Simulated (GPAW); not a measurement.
# SiTe2 (P-3m1) in GPAW: further runs

One crystal, SiTe2, is run at these levels: PBEsol; tasks: relaxation of cell and atoms.

Everything below comes from runs of GPAW 26.7.0. Logs are shortened: lines on timing, memory, paths and dates and some standing lists are left out, and cuts for length are marked. The log counts tension as positive stress, the text compression.

### 1 Starting point

The structure is trigonal, space group P-3m1 (No. 164). Conventional cell: a = 3.800 Å, b = 3.800 Å, c = 7.079 Å, α = 90.00°, β = 90.00°, γ = 120.00°. Te (site symmetry 3m) has 3 Si at 2.72 Å as nearest neighbours. Si (site symmetry -3m) has 6 Te at 2.72 Å as nearest neighbours.

The cell comes from a database or a generator and needn't be the stable form of this composition.

### 2 Relaxation of cell and atoms, PBEsol

Contents of run.py:

```python
from ase import Atoms
from ase.filters import FrechetCellFilter
from ase.io import write
from ase.optimize import BFGS
from gpaw import GPAW, PW, setup_paths

setup_paths.insert(0, '.')

atoms = Atoms(['Te', 'Te', 'Si'],
              cell=[[3.8004703723, 0.0, 0.0],
                    [-1.9002351861, 3.2913038887, 0.0],
                    [0.0, 0.0, 7.0790864]],
              scaled_positions=[[0.6666666667, 0.3333333333, 0.2265916],
                                [0.3333333333, 0.6666666667, 0.7734084],
                                [0.0, 0.0, 0.0]],
              pbc=True)

calc = GPAW(mode=PW(600),
            xc='PBEsol',
            kpts={'size': (7, 7, 4), 'gamma': True},
            occupations={'name': 'fermi-dirac', 'width': 0.05},
            nbands=17,
            convergence={'density': 1e-05, 'forces': 0.0001},
            maxiter=150,
            txt='gpaw.txt')
atoms.calc = calc
opt = BFGS(FrechetCellFilter(atoms), trajectory='relax.traj', logfile='-')
done = opt.run(fmax=0.02, steps=60)
calc.write('gs.gpw')
write('result.traj', atoms)
print('Converged:', done)
print('Cell:', atoms.cell.cellpar().round(4))
print('Volume:', round(atoms.get_volume(), 4))
print(atoms.get_scaled_positions().round(5))
```

Potentials or basis: PAW data sets generated in the run's folder for this functional, pw.

Launch:

```
$ gpaw-setup -f PBEsol Si Te
$ OMP_NUM_THREADS=1 python run.py
```

gpaw.txt:

```text
__  _  _
 | _ |_)|_||  |
 |__||  | ||/\| - 26.7.0

Input parameters:
  mode=PW(ecut=600.0),
  convergence={'density': 1e-05, 'forces': 0.0001},
  kpts=MonkhorstPack(size=(7, 7, 4), gamma=True),
  maxiter=150,
  nbands=17,
  occupations=Occupations(name='fermi-dirac', width=0.05),
  xc=XC(name='PBEsol')

Diagonalizing LCAO Hamiltonian
Converting LCAO to pw mode

        Te

            Te

       Si

Atoms  # Å, Bohr magnetons
|   | symbol |         x |        y |        z |    initial magnetic moments |
|---|--------|-----------|----------|----------|-----------------------------|
| 0 |     Te |  1.900235 | 1.097101 | 1.604062 | ( 0.0000,  0.0000,  0.0000) |
| 1 |     Te | -0.000000 | 2.194203 | 5.475025 | ( 0.0000,  0.0000,  0.0000) |
| 2 |     Si |  0.000000 | 0.000000 | 0.000000 | ( 0.0000,  0.0000,  0.0000) |

Unit cell  # Å
| periodic |         x |        y |        z |  lengths |     angles |
|----------|-----------|----------|----------|----------|------------|
|      yes |  3.800470 | 0.000000 | 0.000000 | 3.800470 |  90.000000 |
|      yes | -1.900235 | 3.291304 | 0.000000 | 3.800470 |  90.000000 |
|      yes |  0.000000 | 0.000000 | 7.079086 | 7.079086 | 120.000000 |

Number of symmetries: 12
Symmetry operations  # r_c * U_cc + t_c -> r_c
|    | kind |            matrix            |
|----|------|------------------------------|
|  0 |  σ   |  1, 1, 0,  0,-1, 0,  0, 0, 1 |
|  1 |  S6  |  1, 1, 0, -1, 0, 0,  0, 0,-1 |
|  2 |  E   |  1, 0, 0,  0, 1, 0,  0, 0, 1 |
|  3 |  C2  |  1, 0, 0, -1,-1, 0,  0, 0,-1 |
|  4 |  C2  |  0, 1, 0,  1, 0, 0,  0, 0,-1 |
|  5 |  C3  |  0, 1, 0, -1,-1, 0,  0, 0, 1 |
|  6 |  S6  |  0,-1, 0,  1, 1, 0,  0, 0,-1 |
|  7 |  σ   |  0,-1, 0, -1, 0, 0,  0, 0, 1 |
|  8 |  σ   | -1, 0, 0,  1, 1, 0,  0, 0, 1 |
|  9 |  i   | -1, 0, 0,  0,-1, 0,  0, 0,-1 |
| 10 |  C3  | -1,-1, 0,  1, 0, 0,  0, 0, 1 |
| 11 |  C2  | -1,-1, 0,  0, 1, 0,  0, 0,-1 |
[... 187 lines left out ...]
No gap
No difference between direct/indirect transitions

Stress tensor  # eV/Ang^3
|         x |         y |         z |
|-----------|-----------|-----------|
|  0.015250 | -0.000000 |  0.000000 |
| -0.000000 |  0.015250 | -0.000000 |
|  0.000000 |  0.000000 |  0.002754 |

Forces  # eV/Ang
|        x |       y |        z |
|----------|---------|----------|
| -0.00000 | 0.00000 |  0.00952 |  # Te   0
|  0.00000 | 0.00000 | -0.00952 |  # Te   1
|  0.00000 | 0.00000 |  0.00000 |  # Si   2

Interpolating wave functions to new cell

        Te

            Te

       Si

Atoms  # Å, Bohr magnetons
|   | symbol |         x |        y |        z |    initial magnetic moments |
|---|--------|-----------|----------|----------|-----------------------------|
| 0 |     Te |  1.896167 | 1.094752 | 1.603577 | ( 0.0000,  0.0000,  0.0000) |
| 1 |     Te | -0.000000 | 2.189505 | 5.472770 | ( 0.0000,  0.0000,  0.0000) |
| 2 |     Si |  0.000000 | 0.000000 | 0.000000 | ( 0.0000,  0.0000,  0.0000) |

Unit cell  # Å
| periodic |         x |        y |        z |  lengths |     angles |
|----------|-----------|----------|----------|----------|------------|
|      yes |  3.792333 | 0.000000 | 0.000000 | 3.792333 |  90.000000 |
|      yes | -1.896167 | 3.284257 | 0.000000 | 3.792333 |  90.000000 |
|      yes |  0.000000 | 0.000000 | 7.076346 | 7.076346 | 120.000000 |

Number of symmetries: 12
Symmetry operations  # r_c * U_cc + t_c -> r_c
|    | kind |            matrix            |
|----|------|------------------------------|
|  0 |  σ   |  1, 1, 0,  0,-1, 0,  0, 0, 1 |
|  1 |  S6  |  1, 1, 0, -1, 0, 0,  0, 0,-1 |
|  2 |  E   |  1, 0, 0,  0, 1, 0,  0, 0, 1 |
|  3 |  C2  |  1, 0, 0, -1,-1, 0,  0, 0,-1 |
|  4 |  C2  |  0, 1, 0,  1, 0, 0,  0, 0,-1 |
|  5 |  C3  |  0, 1, 0, -1,-1, 0,  0, 0, 1 |
|  6 |  S6  |  0,-1, 0,  1, 1, 0,  0, 0,-1 |
|  7 |  σ   |  0,-1, 0, -1, 0, 0,  0, 0, 1 |
|  8 |  σ   | -1, 0, 0,  1, 1, 0,  0, 0, 1 |
|  9 |  i   | -1, 0, 0,  0,-1, 0,  0, 0,-1 |
| 10 |  C3  | -1,-1, 0,  1, 0, 0,  0, 0, 1 |
| 11 |  C2  | -1,-1, 0,  0, 1, 0,  0, 0,-1 |
[... 908 lines left out ...]
No gap
No difference between direct/indirect transitions

Stress tensor  # eV/Ang^3
|         x |         y |        z |
|-----------|-----------|----------|
| -0.000012 |  0.000000 | 0.000000 |
|  0.000000 | -0.000012 | 0.000000 |
|  0.000000 |  0.000000 | 0.001941 |

Forces  # eV/Ang
|       x |        y |        z |
|---------|----------|----------|
| 0.00000 |  0.00000 |  0.01880 |  # Te   0
| 0.00000 | -0.00000 | -0.01880 |  # Te   1
| 0.00000 |  0.00000 |  0.00000 |  # Si   2

Interpolating wave functions to new cell

        Te

            Te

       Si

Atoms  # Å, Bohr magnetons
|   | symbol |         x |        y |        z |    initial magnetic moments |
|---|--------|-----------|----------|----------|-----------------------------|
| 0 |     Te |  1.865554 | 1.077078 | 1.617582 | ( 0.0000,  0.0000,  0.0000) |
| 1 |     Te | -0.000000 | 2.154156 | 5.453241 | ( 0.0000,  0.0000,  0.0000) |
| 2 |     Si | -0.000000 | 0.000000 | 0.000000 | ( 0.0000,  0.0000,  0.0000) |
[... 397 lines left out ...]
SCF iterations
|iter     | |      energy | eigst |  dens |force |
|---------|-|-------------|-------|-------|------|
|iter:   1| |  -12.960242 | -2.21 |       |      |
|iter:   2| |  -12.941571 | -4.30 | -1.59 |      |
|iter:   3| |  -12.908997 | -3.42 | -1.69 |      |
|iter:   4| |  -12.908341 | -4.90 | -2.43 |      |
|iter:   5| |  -12.908195c| -5.41 | -2.85 |      |
|iter:   6| |  -12.908180c| -6.06 | -3.28 |      |
|iter:   7| |  -12.908180c| -7.37 | -4.02 |      |
|iter:   8| |  -12.908180c| -7.86c| -4.52 |      |
|iter:   9| |  -12.908180c| -8.16c| -5.11c|      |
|iter:  10| |  -12.908180c| -8.78c| -6.06c|-3.78 |
|iter:  11| |  -12.908180c| -9.13c| -6.50c|-5.06c|

Converged in 11 steps
Energy contributions relative to reference atoms: (reference = -377295.513867)

Energy contributions:
  Kinetic:          18.872390
  Coulomb:         -17.076676
  Zero:              0.216181
  External:          0.000000
  Xc:              -14.916773
  Entropy:          -0.006603
  Spinorbit:         0.000000
  ----------------------------
  Free energy:     -12.911481
  Extrapolated:    -12.908180

dipole moment: (-4.059983, -7.032096, -15.364058)  # |e|*Ang
[... 749 lines left out ...]
No gap
No difference between direct/indirect transitions

Stress tensor  # eV/Ang^3
|         x |         y |         z |
|-----------|-----------|-----------|
| -0.001407 |  0.000000 | -0.000000 |
|  0.000000 | -0.001407 |  0.000000 |
| -0.000000 |  0.000000 |  0.001682 |

Forces  # eV/Ang
|        x |       y |        z |
|----------|---------|----------|
|  0.00000 | 0.00000 | -0.04037 |  # Te   0
| -0.00000 | 0.00000 |  0.04037 |  # Te   1
| -0.00000 | 0.00000 |  0.00000 |  # Si   2

Interpolating wave functions to new cell

        Te

            Te

       Si

Atoms  # Å, Bohr magnetons
|   | symbol |         x |         y |        z |    initial magnetic moments |
|---|--------|-----------|-----------|----------|-----------------------------|
| 0 |     Te |  1.865612 |  1.077111 | 1.619788 | ( 0.0000,  0.0000,  0.0000) |
| 1 |     Te | -0.000000 |  2.154223 | 5.226373 | ( 0.0000,  0.0000,  0.0000) |
| 2 |     Si |  0.000000 | -0.000000 | 0.000000 | ( 0.0000,  0.0000,  0.0000) |
[... 212 lines left out ...]
Stress tensor  # eV/Ang^3
|         x |         y |        z |
|-----------|-----------|----------|
| -0.000397 |  0.000000 | 0.000000 |
|  0.000000 | -0.000397 | 0.000000 |
|  0.000000 |  0.000000 | 0.000560 |

Forces  # eV/Ang
|        x |        y |        z |
|----------|----------|----------|
|  0.00000 | -0.00000 | -0.01835 |  # Te   0
| -0.00000 |  0.00000 |  0.01835 |  # Te   1
| -0.00000 |  0.00000 |  0.00000 |  # Si   2

# Writing to gs.gpw (mode='')
```

stdout:

```text
Step          Energy          fmax
BFGS:    0      -12.885544        0.450109
BFGS:    1      -12.891033        0.394401
BFGS:    2      -12.909042        0.155637
BFGS:    3      -12.909736        0.124326
BFGS:    4      -12.910966        0.055193
BFGS:    5      -12.911026        0.060009
BFGS:    6      -12.911481        0.080719
BFGS:    7      -12.912183        0.092404
BFGS:    8      -12.913392        0.081093
BFGS:    9      -12.914205        0.046278
BFGS:   10      -12.914646        0.017746
Converged: True
Cell: [  3.7312   3.7312   6.8462  90.      90.     120.    ]
Volume: 82.543
[[0.66667 0.33333 0.2366 ]
 [0.33333 0.66667 0.7634 ]
 [0.      0.      0.     ]]
```

It took 1.9 min on 1 thread of AMD EPYC 9R45 (Zen 5), shared host; peak memory 0.27 GiB.

Results:

| Item | Value |
| --- | --- |
| Free energy | -12.9146 eV |
| Relaxed volume | 27.51 Å³/atom |
| Relaxed cell | a = 3.731 Å, b = 3.731 Å, c = 6.846 Å, α = 90.00°, β = 90.00°, γ = 120.00° |
| Space group after relaxing (to 0.05 Å) | P-3m1 (No. 164) |
| Energy gained by relaxing | 9.5 meV/atom |
| Ionic steps | 11 |
| Pressure after relaxing | 0.0 GPa |
| Largest force after relaxing | 0.018 eV/Å |
| Band gap on the k mesh | none (metal or under the smearing width) |

Forces in eV/Å, atoms in the order of the input:
```
Te   0.000  0.000 -0.018
Te   0.000  0.000  0.018
Si   0.000  0.000  0.000
```

Step by step:
```csv
step,energy change (eV),largest force (eV/Å),pressure (GPa),volume (Å³)
1,0.0000,0.0095,-1.78,88.55
2,-0.0056,0.0309,-1.54,88.14
3,-0.0240,0.1560,0.24,85.28
4,-0.0247,0.1246,0.13,85.35
5,-0.0257,0.0188,-0.10,85.30
6,-0.0258,0.0138,-0.10,85.25
7,-0.0261,0.0104,-0.06,84.86
8,-0.0266,0.0317,-0.02,84.26
9,-0.0274,0.0482,0.05,83.17
10,-0.0280,0.0404,0.06,82.54
11,-0.0285,0.0184,0.01,82.54
```

Final structure:
```
Te Si
1.0
     3.73122    0.00000    0.00000
    -1.86561    3.23133    0.00000
     0.00000    0.00000    6.84616
Te Si
2 1
Cartesian
  1.8656 1.0771 1.6198
  0.0000 2.1542 5.2264
  0.0000 0.0000 0.0000
```

Caveat: the real-space grid changes only in steps as the cell moves; this functional lacks dispersion, which binds the layers, so the pressure and a relaxed spacing across them are unreliable.

(Continued in part 2 of 3.)
